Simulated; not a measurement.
# CrBr2 (C2/m): moments, gap and shell filling against U

```
Cr Br
1.0
     3.74467   -1.83106    0.00000
     3.74467    1.83106    0.00000
    -0.72685    0.00000    6.46595
Cr Br
1 2
Direct
  0.00000 0.00000 0.00000
  0.64577 0.64577 0.23323
  0.35423 0.35423 0.76677
```

The geometry is a structure from the Materials Project, held fixed and not relaxed.

The runs share PBEsol, 10×10×5 k mesh, Fermi–Dirac smearing of 0.03 eV. PAW means the program on its default frozen-core files; LAPW is all-electron LAPW. Site moments are integrated in spheres about the atoms, whose radii differ between the methods. Start moments of the first PAW run (μB): Cr1 3.

U is Dudarev's effective value on Löwdin-orthogonalised free-atom orbitals with fully localised double counting, unless a row says otherwise (a row with U and J takes Liechtenstein's form); the search for lower states is left at its default. Gaps are Kohn–Sham gaps on the k mesh over both spins.

Without U, PAW counts the shell on its file's own orbitals, so that entry can be offset from the others.

```tsv
run	largest site moment PAW (μB)	largest site moment LAPW (μB)	gap PAW (eV)	gap LAPW (eV)	Cr d electrons PAW	electrons LAPW	P PAW (GPa)	P LAPW (GPa)
no U	3.50	3.68	0.47	0.49	4.76	4.74	-2.4	-2.4
U = 3 eV on Cr d	3.58	3.77	1.49	1.52	4.66	4.66	-1.0	-1.0
U = 6 eV on Cr d	3.63	3.82	2.12	2.15	4.58	4.58	0.2	0.2
U = 8 eV on Cr d	3.64	3.83	2.46	2.50	4.53	4.52	1.0	1.0
U = 6 eV on Cr d, around-mean-field double counting	3.20	3.36	1.39	1.39	4.67	4.67	-1.2	-1.2
```

Problem. How does the PAW gap respond to U?

Solution. From U = 0 to 8 eV it goes from 0.47 to 2.46 eV, a mean slope of 0.25, by way of 0.47, 1.49, 2.12, 2.46 eV. A slope near one would mean that both band edges belong to the corrected shell, and a slope near zero that neither does.

Problem. Give the eigenvalues of the occupation matrix of Cr1 d for «U = 8 eV on Cr d» by LAPW.

Solution. Majority spin: 0.32, 0.99, 0.99, 1.00, 1.00. Minority spin: 0.02, 0.02, 0.03, 0.04, 0.13.

The PAW files were made with PBE; the program remakes their cores once for the run's functional and then keeps them frozen. These are results for the start and cell typed. The real compound can order otherwise, in a larger cell, or not at all, since semilocal functionals without spin fluctuations often overstate magnetism; near a collapse of the moment, mesh and smearing move it by tens of per cent.

Timing: 10 timed runs behind this (inputs of 3 atoms) took 17 s to 7.6 min of wall time each (median 1.7 min), on 2 threads of Arm Neoverse V2. Launch command: `dft run input.yaml --threads 2 --pin off --max-ram 6144MiB --backend cpu --events-out ev --progress --plain --runs-dir out`. The hosts were shared, so the times are rough. The program was a development build.
